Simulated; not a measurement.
# ZnO: a listed cell, distorted in several ways

How do energy, forces, pressure and gap of ZnO change under moves of single atoms, distortions that keep the symmetry, other functionals? Each case is one self-consistent run.

Method: DFT PBE, scalar-relativistic, plane waves, PAW.

## 1. The structure to begin with

Symmetry: Fm-3m, No. 225, cubic system. Conventional cell: a = 4.339 Å, b = 4.339 Å, c = 4.339 Å, α = 90.00°, β = 90.00°, γ = 90.00°. Zn (site symmetry m-3m) has 6 O at 2.17 Å as nearest neighbours. Around O (site symmetry m-3m) lie 6 Zn at 2.17 Å.

As a file:

```cif
data_structure
_symmetry_space_group_name_H-M 'P 1'
_symmetry_Int_Tables_number 1
_cell_length_a 3.0681
_cell_length_b 3.0681
_cell_length_c 3.0681
_cell_angle_alpha 60.000
_cell_angle_beta 60.000
_cell_angle_gamma 60.000
_cell_volume 20.42
loop_
_atom_site_label
_atom_site_type_symbol
_atom_site_fract_x
_atom_site_fract_y
_atom_site_fract_z
_atom_site_occupancy
Zn1 Zn 0.00000 0.00000 0.00000 1
O1 O 0.50000 0.50000 0.50000 1
```

The structure comes from the Materials Project (structure only).

## 2. Another functional, on a distorted cell: r2SCAN

Against the listed cell: strain xx, yy, zz, yz, xz, xy = +1.4, +1.4, +1.4, +0.0, +0.0, +0.0 %.

input.yaml reads:

```yaml
crystal:
  lattice:
    - [0.0, 2.1999660489, 2.1999660489]
    - [2.1999660489, 0.0, 2.1999660489]
    - [2.1999660489, 2.1999660489, 0.0]
  atoms:
    - { symbol: Zn, position: [0.0, 0.0, 0.0] }
    - { symbol: O, position: [0.5, 0.5, 0.5] }
basis:
  ecutwfc: 500
kpoints:
  mp_grid: { grid: [14, 14, 14] }
hamiltonian:
  xc: r2scan
scf:
  occupations: { method: gaussian, width: 0.05 }
output:
  forces: true
  stress: true
  eigenvalues: true
```

Output (excerpt; [...] marks lines left out):

```text
Warning: RAYON_NUM_THREADS=1 ignored (pool sized by the plan → 1); use --threads N
[...]
Pseudopotentials: kind: paw
Pseudopotential: Zn, paw, valence charge 12, recommended cutoff 500 eV (meta_gga), Zn.paw
Pseudopotential: O, paw, valence charge 6, recommended cutoff 500 eV (meta_gga), O.paw
Functional definition: r2SCAN
[...]
Crystal: 2 atoms, lattice volume = 21.295 Å³
Basis set: ecut = 500 eV, 537 PW (Γ), exchange–correlation on 96×96×96 points (64 copies of the dense FFT grid, shifted against one another)
Bands: 13, of which v1, the nominal top of the filled ones, is band 9 counted from 1 (8 counted from 0)
Symmetry: 48 space group operations
Space group: Fm-3m (ITA 225), of the structure as read, at distance tolerance 2.8e-5 Å
k-points: 104 of 2744
[...]
SCF iter   1: F=—  HF=-3894.626986 eV  |F-HF|=—  |Δ(HF+E_count)|=         —  Δρ=2.27e-2  dr2=5.52e-2  dr2_τ=3.83e-2  ethr=1.77e-3  ⟨swp⟩=5.1  Hψ=7131  notcnv=0
[...]
SCF iter   7: F=-3894.629052 eV  HF=-3894.629052 eV  |F-HF|=3.77e-10  |Δ(HF+E_count)|=   2.78e-8  Δρ=2.31e-6  dr2=3.91e-10  dr2_τ=5.51e-11  ethr=5.09e-10  ⟨swp⟩=2.1  Hψ=4751  notcnv=0
[...]
SCF converged after 7 iterations
Free energy (F): -3894.629052 eV
[...]
E sigma→0 (E₀):  -3894.629052 eV
Fermi energy:    8.841678 eV
[...]
--- Forces (eV/Å), atoms counted from 1 ---
  atom   1  Zn    -0.00000000    -0.00000000     0.00000000
  atom   2  O      0.00000000    -0.00000000    -0.00000000
[...]
--- Stress (GPa, compression-positive) ---
      -14.441168       0.000000      -0.000000
        0.000000     -14.441168      -0.000000
       -0.000000       0.000000     -14.441168
  P = ⅓ Tr σ = -14.4412 GPa (-144.412 kbar)
--- Band table (eV; the first three rows and the last of 104) ---
  k-point 0: bands = ["-10.5172", "3.4302", "3.4302", "3.4302", "3.5954", "3.5954", "7.1711", "7.1711", "7.1711", "9.4092", "26.5332", "26.5332", "26.5332"]
[...]
```

It took 4.7 s on 1 thread of an Arm CPU, shared host; peak memory 0.37 GiB.

## 3. A distortion that keeps the symmetry

The change: strain xx, yy, zz, yz, xz, xy = +3.2, +3.2, +3.2, +0.0, +0.0, +0.0 %.

input.yaml reads:

```yaml
crystal:
  lattice:
    - [0.0, 2.2378228118, 2.2378228118]
    - [2.2378228118, 0.0, 2.2378228118]
    - [2.2378228118, 2.2378228118, 0.0]
  atoms:
    - { symbol: Zn, position: [0.0, 0.0, 0.0] }
    - { symbol: O, position: [0.5, 0.5, 0.5] }
basis:
  ecutwfc: 420
kpoints:
  mp_grid: { grid: [14, 14, 14] }
hamiltonian:
  xc: pbe
scf:
  occupations: { method: gaussian, width: 0.05 }
output:
  forces: true
  stress: true
  eigenvalues: true
```

Output (excerpt; [...] marks lines left out):

```text
Warning: RAYON_NUM_THREADS=1 ignored (pool sized by the plan → 1); use --threads N
[...]
[... 1 set-up line as earlier in the session ...]
Pseudopotential: Zn, paw, valence charge 12, recommended cutoff 420 eV (normal), Zn.paw
Pseudopotential: O, paw, valence charge 6, recommended cutoff 420 eV (normal), O.paw
Functional definition: PBE
[...]
Crystal: 2 atoms, lattice volume = 22.413 Å³
Basis set: ecut = 420 eV, 411 PW (Γ), exchange–correlation on 48×48×48 points (8 copies of the dense FFT grid, shifted against one another)
Bands: 13, of which v1, the nominal top of the filled ones, is band 9 counted from 1 (8 counted from 0)
[... 2 set-up lines as earlier in the session ...]
k-points: 104 of 2744
[...]
SCF iter   1: F=—  HF=-3886.445878 eV  |F-HF|=—  |Δ(HF+E_count)|=         —  Δρ=1.68e-3  dr2=2.93e-4  ethr=1.77e-3  ⟨swp⟩=5.5  Hψ=7176  notcnv=0
[...]
SCF iter   6: F=-3886.446398 eV  HF=-3886.446398 eV  |F-HF|=2.82e-8  |Δ(HF+E_count)|=   2.41e-8  Δρ=1.19e-5  dr2=3.37e-8  ethr=5.56e-10  ⟨swp⟩=5.0  Hψ=6132  notcnv=0
[...]
SCF converged after 6 iterations
Free energy (F): -3886.446398 eV
[...]
E sigma→0 (E₀):  -3886.446398 eV
Fermi energy:    8.029935 eV
[...]
--- Forces (eV/Å), atoms counted from 1 ---
  atom   1  Zn    -0.00000000     0.00000000     0.00000000
  atom   2  O      0.00000000    -0.00000000    -0.00000000
[...]
--- Stress (GPa, compression-positive) ---
      -13.094562      -0.000000      -0.000000
       -0.000000     -13.094562      -0.000000
        0.000000      -0.000000     -13.094562
  P = ⅓ Tr σ = -13.0946 GPa (-130.946 kbar)
--- Band table (eV; the first three rows and the last of 104) ---
  k-point 0: bands = ["-9.6101", "3.1150", "3.1150", "3.1150", "3.2745", "3.2745", "6.9310", "6.9310", "6.9310", "8.1908", "24.9938", "24.9938", "24.9938"]
[...]
```

Run time: 2.1 s. Hardware: 1 thread of an Arm CPU, shared host; peak memory 0.3 GiB.

## 4. A change within the space group

The change: strain xx, yy, zz, yz, xz, xy = +0.8, +0.8, +0.8, +0.0, +0.0, +0.0 %.

input.yaml, as its differences from that of step 3:

```diff
@@ -2,5 +2,5 @@
   lattice:
-    - [0.0, 2.2378228118, 2.2378228118]
-    - [2.2378228118, 0.0, 2.2378228118]
-    - [2.2378228118, 2.2378228118, 0.0]
+    - [0.0, 2.185973148, 2.185973148]
+    - [2.185973148, 0.0, 2.185973148]
+    - [2.185973148, 2.185973148, 0.0]
   atoms:
```

Output (excerpt; [...] marks lines left out):

```text
Warning: RAYON_NUM_THREADS=1 ignored (pool sized by the plan → 1); use --threads N
[...]
[... 4 set-up lines as earlier in the session ...]
[...]
Crystal: 2 atoms, lattice volume = 20.891 Å³
Basis set: ecut = 420 eV, 411 PW (Γ), exchange–correlation on 48×48×48 points (8 copies of the dense FFT grid, shifted against one another)
Bands: 13, of which v1, the nominal top of the filled ones, is band 9 counted from 1 (8 counted from 0)
[... 2 set-up lines as earlier in the session ...]
k-points: 104 of 2744
[...]
SCF iter   1: F=—  HF=-3886.532199 eV  |F-HF|=—  |Δ(HF+E_count)|=         —  Δρ=1.72e-3  dr2=2.78e-4  ethr=1.77e-3  ⟨swp⟩=5.3  Hψ=7025  notcnv=0
[...]
SCF iter   6: F=-3886.532741 eV  HF=-3886.532741 eV  |F-HF|=6.00e-9  |Δ(HF+E_count)|=   7.53e-9  Δρ=5.84e-6  dr2=7.47e-9  ethr=4.86e-10  ⟨swp⟩=2.1  Hψ=4730  notcnv=0
[...]
SCF converged after 6 iterations
Free energy (F): -3886.532741 eV
[...]
E sigma→0 (E₀):  -3886.532741 eV
Fermi energy:    9.272550 eV
[...]
--- Forces (eV/Å), atoms counted from 1 ---
  atom   1  Zn    -0.00000000     0.00000000    -0.00000000
  atom   2  O      0.00000000     0.00000000     0.00000000
[...]
--- Stress (GPa, compression-positive) ---
       -4.477622       0.000000      -0.000000
        0.000000      -4.477622       0.000000
       -0.000000       0.000000      -4.477622
  P = ⅓ Tr σ = -4.4776 GPa (-44.776 kbar)
--- Band table (eV; the first three rows and the last of 104) ---
  k-point 0: bands = ["-9.0552", "4.1602", "4.1602", "4.1602", "4.3456", "4.3456", "7.8142", "7.8142", "7.8142", "9.5813", "26.5056", "26.5056", "26.5056"]
[...]
```

It took 2.1 s on 1 thread of an Arm CPU, shared host; peak memory 0.3 GiB.

## 5. A single atom displaced

The change: atom 1 (Zn) moved by 0.37 Å.

input.yaml reads:

```yaml
crystal:
  lattice:
    - [0.0, 2.169442, 2.169442]
    - [2.169442, 0.0, 2.169442]
    - [2.169442, 2.169442, 0.0]
  atoms:
    - { symbol: Zn, position: [-0.052854605, 0.1209550659, -0.1052413478] }
    - { symbol: O, position: [0.5, 0.5, 0.5] }
basis:
  ecutwfc: 420
kpoints:
  mp_grid: { grid: [14, 14, 14] }
hamiltonian:
  xc: pbe
scf:
  occupations: { method: gaussian, width: 0.05 }
output:
  forces: true
  stress: true
  eigenvalues: true
```

Output (excerpt; [...] marks lines left out):

```text
Warning: RAYON_NUM_THREADS=1 ignored (pool sized by the plan → 1); use --threads N
[...]
[... 4 set-up lines as earlier in the session ...]
[...]
Crystal: 2 atoms, lattice volume = 20.421 Å³
Basis set: ecut = 420 eV, 411 PW (Γ), exchange–correlation on 48×48×48 points (8 copies of the dense FFT grid, shifted against one another)
Bands: 13, of which v1, the nominal top of the filled ones, is band 9 counted from 1 (8 counted from 0)
Symmetry: 1 space group operations
Space group: P1 (ITA 1), of the structure as read, at distance tolerance 2.7e-5 Å
k-points: 1376 of 2744 (time reversal used)
[...]
SCF iter   1: F=—  HF=-3886.313131 eV  |F-HF|=—  |Δ(HF+E_count)|=         —  Δρ=1.60e-3  dr2=1.96e-4  ethr=1.77e-3  ⟨swp⟩=5.3  Hψ=95050  notcnv=0
[...]
SCF iter   6: F=-3886.313895 eV  HF=-3886.313895 eV  |F-HF|=5.30e-10  |Δ(HF+E_count)|=   5.87e-8  Δρ=3.42e-6  dr2=1.13e-9  ethr=4.86e-10  ⟨swp⟩=2.8  Hψ=66074  notcnv=0
[...]
SCF converged after 6 iterations
Free energy (F): -3886.313895 eV
[...]
E sigma→0 (E₀):  -3886.313895 eV
Fermi energy:    9.695377 eV
[...]
--- Forces (eV/Å), atoms counted from 1 ---
  atom   1  Zn     0.01307404     1.88857359    -0.05190879
  atom   2  O     -0.01307499    -1.88855372     0.05190486
[...]
--- Stress (GPa, compression-positive) ---
       -1.509165       0.607524      -0.047050
        0.607524      30.445978       2.955813
       -0.047050       2.955813       2.675289
  P = ⅓ Tr σ = 10.5374 GPa (105.374 kbar)
--- Band table (eV; the first three rows and the last of 1376) ---
  k-point 0: bands = ["-9.0689", "3.9498", "4.1747", "4.2188", "4.4976", "4.6481", "8.4723", "8.5154", "8.7305", "10.0961", "25.6106", "25.8083", "26.7493"]
[...]
```

Run time: 40 s. Hardware: 1 thread of an Arm CPU, shared host; peak memory 0.72 GiB.

## 6. One atom moved

Against the listed cell: atom 2 (O) moved by 0.38 Å.

input.yaml, as its differences from that of step 5:

```diff
@@ -6,4 +6,4 @@
   atoms:
-    - { symbol: Zn, position: [-0.052854605, 0.1209550659, -0.1052413478] }
-    - { symbol: O, position: [0.5, 0.5, 0.5] }
+    - { symbol: Zn, position: [0.0, 0.0, 0.0] }
+    - { symbol: O, position: [0.5128742783, 0.5045587759, 0.6128170285] }
 basis:
@@ -20 +20,2 @@
   eigenvalues: true
+  populations: true
```

Output (excerpt; [...] marks lines left out):

```text
Warning: RAYON_NUM_THREADS=1 ignored (pool sized by the plan → 1); use --threads N
[...]
[... 4 set-up lines as earlier in the session ...]
[...]
Crystal: 2 atoms, lattice volume = 20.421 Å³
Basis set: ecut = 420 eV, 411 PW (Γ), exchange–correlation on 48×48×48 points (8 copies of the dense FFT grid, shifted against one another)
Bands: 13, of which v1, the nominal top of the filled ones, is band 9 counted from 1 (8 counted from 0)
[... 2 set-up lines as earlier in the session ...]
k-points: 1376 of 2744 (time reversal used)
[...]
SCF iter   1: F=—  HF=-3886.374415 eV  |F-HF|=—  |Δ(HF+E_count)|=         —  Δρ=1.40e-3  dr2=1.73e-4  ethr=1.77e-3  ⟨swp⟩=5.2  Hψ=95136  notcnv=0
[...]
SCF iter   6: F=-3886.375153 eV  HF=-3886.375153 eV  |F-HF|=1.99e-10  |Δ(HF+E_count)|=   2.54e-8  Δρ=1.32e-6  dr2=1.49e-10  ethr=1.30e-10  ⟨swp⟩=1.9  Hψ=57985  notcnv=0
[...]
SCF converged after 6 iterations
Free energy (F): -3886.375153 eV
[...]
E sigma→0 (E₀):  -3886.375153 eV
Fermi energy:    9.720246 eV
[...]
--- Forces (eV/Å), atoms counted from 1 ---
  atom   1  Zn     0.65275318     0.83726850    -0.00370461
  atom   2  O     -0.65275813    -0.83727328     0.00370365
[...]
--- Stress (GPa, compression-positive) ---
       13.316792      -3.806008      -0.270301
       -3.806008      16.042017      -0.332640
       -0.270301      -0.332640      -1.379952
  P = ⅓ Tr σ = 9.3263 GPa (93.263 kbar)
--- Band table (eV; the first three rows and the last of 1376) ---
  k-point 0: bands = ["-9.0543", "4.0717", "4.1286", "4.2542", "4.5106", "4.6181", "8.4424", "8.5182", "8.7208", "10.0998", "25.5696", "25.9351", "27.0191"]
[...]
--- Löwdin populations: 2 sites ---
  site symbol       q [e]
     0     Zn     10.5927
     1      O      7.2400
  spilling = 0.009294 (of n_electrons = 18.000000)
```

Run time: 48 s. Hardware: 1 thread of an Arm CPU, shared host; peak memory 0.7 GiB.

Site by site:

```
atom  Löwdin electrons
 Zn1             10.59
  O2              7.24
```

The Löwdin counts miss 0.17 of the 18 electrons, which the atomic orbitals do not span, so they are no charges.

## 7. Results

| step | case | energy (meV/atom) | pressure (GPa) | largest force (eV/Å) | gap on the mesh (eV) |
| --- | --- | --- | --- | --- | --- |
| 2 | another functional, on a distorted cell: r2SCAN | n/a | -14.4 | 0.00 | 1.14 |
| 3 | a distortion that keeps the symmetry | +0.0 | -13.1 | 0.00 | 0.34 |
| 4 | a change within the space group | -43.2 | -4.5 | 0.00 | 0.63 |
| 5 | a single atom displaced | +66.3 | 10.5 | 1.89 | 0.80 |
| 6 | one atom moved | +35.6 | 9.3 | 1.06 | 0.76 |

Energies are counted from step 3, with the smearing taken to zero. Other atoms or functionals have another zero of energy (n/a). 

In words: Among the distorted cells of the listed formula and level the largest force, 1.89 eV/Å, comes in step 5, shared by 2 atoms. Among the distorted cells of the listed formula and level the gap runs from 0.34 eV to 0.80 eV.

These are semilocal Kohn-Sham gaps, which aren't the measured quantity. Such gaps usually fall short of the measured ones.
